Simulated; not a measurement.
Write the native input for the program that does the following.

| Quantity | Value |
| --- | --- |
| Task | relaxation of cell and atoms |
| Functional | LDA |
| Potentials or basis | all-electron LAPW, scalar-relativistic |
| Basis error allowed | 0.001 eV/atom |
| k mesh | 9 × 9 × 8 |
| Occupations | fermi-dirac, width 0.05 eV |
| Spin | no spin polarisation |
| Hubbard terms | Pt d U = 3 eV |

The system is ZnPt.

```
Pt Zn
1.0
     2.86400    0.00000    0.00000
     0.00000    2.86400    0.00000
     0.00000    0.00000    3.51000
Pt Zn
1 1
Direct
  0.00000 0.00000 0.00000
  0.50000 0.50000 0.50000
```

The input as run:

input.yaml

```yaml
crystal:
  lattice:
    - [2.864, 0.0, 0.0]
    - [0.0, 2.864, 0.0]
    - [0.0, 0.0, 3.51]
  atoms:
    - { symbol: Pt, position: [0.0, 0.0, 0.0] }
    - { symbol: Zn, position: [0.5, 0.5, 0.5] }
kpoints:
  mp_grid: { grid: [9, 9, 8] }
scf:
  occupations: { method: fermi_dirac, width: 0.05 }
hamiltonian:
  xc: lda
  pseudopotentials: { kind: all_electron, lapw: { basis_error: 0.001 } }
  hubbard:
    sites: [{ species: Pt, l: d, u_eff: 3 }]
    double_counting: fll
    projectors: ortho-atomic
output:
  forces: true
  stress: true
  hubbard: {}
relax:
  f_tol: 0.005
  max_steps: 60
  cell: {}
```

Potentials or basis: all-electron LAPW, scalar-relativistic.

Command:

```sh
$ dft run input.yaml --threads 1 --pin off --max-ram 3072MiB --backend cpu --events-out ev --progress --plain --runs-dir out
```

It gave:

* Relaxed volume: 13.56 Å³/atom
* Relaxed cell: a = 2.832 Å, b = 2.832 Å, c = 3.380 Å, α = 90.00°, β = 90.00°, γ = 90.00°
* Space group after relaxing (to 0.05 Å): P4/mmm (No. 123)
* Energy gained by relaxing: 32.0 meV/atom
* Ionic steps: 6
* Pressure after relaxing: 0.0 GPa
* Band gap on the k mesh: none (metal or under the smearing width)

Caveat: U is the effective U less J, on atomic orbitals that reach past the spheres; U without spin polarisation on a metal has little footing; the U is typed as a test and isn't derived for this compound.

Wall time 2 min on 1 thread of Arm Neoverse V2, with other jobs on the host, peak memory 0.51 GiB.
